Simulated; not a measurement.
Polymorphs of GePt

The calculation used DFT PBE, scalar-relativistic, plane waves, PAW. Settings: cutoff 420 eV, Γ-centred meshes no coarser than 0.19 Å⁻¹ for metals and 0.3 Å⁻¹ for insulators (2π included), Gaussian smearing.

All energies are static (0 K, no zero-point motion). Larger cells and other orderings weren't all tried, so the list isn't exhaustive. The k mesh leaves about 4 meV/atom of noise in metals. Weakly bound directions are ill-defined at this level, which has no dispersion term (GePt P4/nmm). Spin–orbit coupling is left out. No run is spin-polarised.

| # | started from | space group | atoms | V (Å³/atom) | ΔE (meV/atom) | gap on mesh (eV) |
| --- | --- | --- | --- | --- | --- | --- |
| 1 | database cell | Pnma (No. 62) | 8 | 16.9 | 0 | 0.00 |
| 2 | litharge type | P4/nmm (No. 129) | 4 | 22.6 | 240 | 0.00 |
| 3 | CuPt (L1_1) type | R-3m (No. 166) | 2 | 16.2 | 292 | 0.00 |
| 4 | AuCd (B19) type | Pmma (No. 51) | 4 | 16.4 | 335 | 0.00 |
| 5 | caesium chloride type | Pm-3m (No. 221) | 2 | 16.2 | 346 | 0.00 |

The lowest structure: Space group Pnma (No. 62), orthorhombic, a = 5.827 Å, b = 3.745 Å, c = 6.191 Å. Around Ge lie 6 Pt at 2.51–2.70 Å and 2 Ge at 3.07 Å; around Pt lie 6 Ge at 2.51–2.70 Å and 4 Pt at 3.00–3.04 Å. Its energy against the elements is -0.46 eV/atom. The zero of energy is the lowest elemental structures computed at the same level; no fitted shifts are applied.

```cif
data_structure
_symmetry_space_group_name_H-M 'Pnma'
_symmetry_Int_Tables_number 62
_cell_length_a 5.8271
_cell_length_b 3.7445
_cell_length_c 6.1905
_cell_angle_alpha 90.000
_cell_angle_beta 90.000
_cell_angle_gamma 90.000
_cell_volume 135.08
loop_
_atom_site_label
_atom_site_type_symbol
_atom_site_symmetry_multiplicity
_atom_site_Wyckoff_symbol
_atom_site_fract_x
_atom_site_fract_y
_atom_site_fract_z
_atom_site_occupancy
Ge1 Ge 4 c 0.81323 0.75000 0.58749 1
Pt1 Pt 4 c 0.00178 0.75000 0.19301 1
```

The second: Space group P4/nmm (No. 129), tetragonal, a = 3.942 Å, c = 5.809 Å. Ge has 4 Pt at 2.54 Å; Pt has 4 Ge at 2.54 Å and 4 Pt at 2.79 Å.

Time and hardware: 10 of the runs behind this took 1.4 s to 6.5 min of wall time each (median 32 s), on 1 to 4 threads of various AMD EPYC and Intel Xeon processors (where recorded). Launch command of the longest: `dft run input.yaml --threads 1 --pin off --max-ram 2560MiB --backend cpu --events-out ev --progress --plain --runs-dir out`. Some hosts were shared with other jobs. The program was a development build.
